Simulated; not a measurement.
ZnGeAs2:

```
CELL_PARAMETERS angstrom
4.04554 0.00000 0.00000
0.00000 4.04554 0.00000
0.00000 0.00000 5.75165
ATOMIC_POSITIONS crystal
As 0.00000 0.50000 0.24250
As 0.50000 0.00000 0.75750
Ge 0.00000 0.00000 0.50000
Zn 0.50000 0.50000 0.00000
```

Measurements of this composition are mostly on another form, of space group No. 122.

```yaml
Program: an electronic-structure code
Task: relaxation of cell and atoms
Functional: LDA
Potentials_or_basis: built-in PAW
Cutoff: "420 eV (not typed: the program's choice for these potentials)"
k_mesh: 7 × 7 × 5
Occupations: fermi-dirac, width 0.05 eV
Spin: no spin polarisation
```

At the start: volume 23.53 Å³/atom.

Task: Where does the relaxation end?

Result: It ends after 5 steps and the volume is 21.72 Å³/atom (-7.7 %); space group P-4m2 (No. 115, to 0.05 Å).

The path:
```tsv
step	energy change (eV)	largest force (eV/Å)	volume (Å³)
1	0.0000	0.0820	94.13
2	-0.1163	0.1223	87.91
3	-0.1199	0.0589	86.73
4	-0.1203	0.0084	86.88
5	-0.1189	0.0081	86.88
```

Final structure:
```
As Ge Zn
1.0
     3.94394    0.00000    0.00000
     0.00000    3.94394    0.00000
     0.00000    0.00000    5.58566
As Ge Zn
2 1 1
Direct
  0.00000 0.50000 0.24049
  0.50000 0.00000 0.75951
  0.00000 0.00000 0.50000
  0.50000 0.50000 0.00000
```

Caveat: the plane-wave basis is chosen anew once the cell has moved, so the energies of steps on either side of that aren't comparable; the PAW data sets come from PBE, with cores solved anew for the run's functional, which leaves a small shift of forces and pressure.

The LDA cell relaxation behind this (4 atoms in its input) took 30 s (wall time) on 2 threads of Arm Neoverse V2, with a peak memory of 0.39 GiB. Command: `dft run input.yaml --threads 2 --pin off --max-ram 5632MiB --backend cpu --events-out ev --progress --plain --runs-dir out`. The host was shared, so the time is rough. The program was a development build.
